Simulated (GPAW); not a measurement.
Runs of GPAW 26.7.0 on CaZn. Symmetry: P-6m2, No. 187, hexagonal system. The conventional cell has a = 3.918 Å, b = 3.918 Å, c = 4.331 Å, α = 90.00°, β = 90.00°, γ = 120.00°. Zn (site symmetry -6m2) has 6 Ca at 3.13 Å as nearest neighbours. Ca (site symmetry -6m2) has 6 Zn at 3.13 Å as nearest neighbours. The cell comes from a database or a generator and needn't be the stable form of this composition.

| task | level | potentials or basis | smearing | smearing order | eigensolver | band path | band points | gap on the mesh (eV) | pressure (GPa) |
| --- | --- | --- | --- | --- | --- | --- | --- | --- | --- |
| band structure | BLYP+D4 | PAW data sets generated in the run's folder for this functional, pw | methfessel-paxton 0.2 eV | 1 | davidson | GMKGALHA,LM,KH | 60 | - | -0.7 |
| single point | RPBE | the program's PAW data sets (release 1.2.1) made for this functional, pw | gaussian 0.02 eV | - | - | - | - | none | (a) |
| electrostatic potential | r2SCAN+D3(BJ) | GPAW PAW data sets (gpaw-data 1.2.1), pw | methfessel-paxton 0.2 eV | 1 | - | - | - | none | -1.5 |
| single point | RPBE | the program's PAW data sets (release 1.2.1) made for this functional, pw | gaussian 0.05 eV | - | - | - | - | none | 1.3 |

Alike in all rows: no spin polarisation; cell as given; k mesh 8 × 8 × 6; cutoff (eV) 600.

**Question.** Estimate the missing entries.

**Answer.** (a) 1.2.

Caveats: this smearing can pin the Fermi level at a band edge (some runs); pairwise dispersion overbinds metals, which lowers pressure and volume (some runs); the PAW data sets were made with another functional, which shifts forces and pressure a little (some runs).

A gap of «none» marks a metal or a gap under the smearing width.

Runs at the PBE level aren't shown here.

Run times: 4 timed runs behind this (inputs of 2 atoms) needed 22 to 96 s of wall time each, on one thread of Arm Neoverse V2. Of these: RPBE single point (2 runs), 22 to 23 s each; BLYP+D4 band structure, 76 s. This isn't a like-for-like benchmark. The hosts were shared with other jobs, which can slow a run.
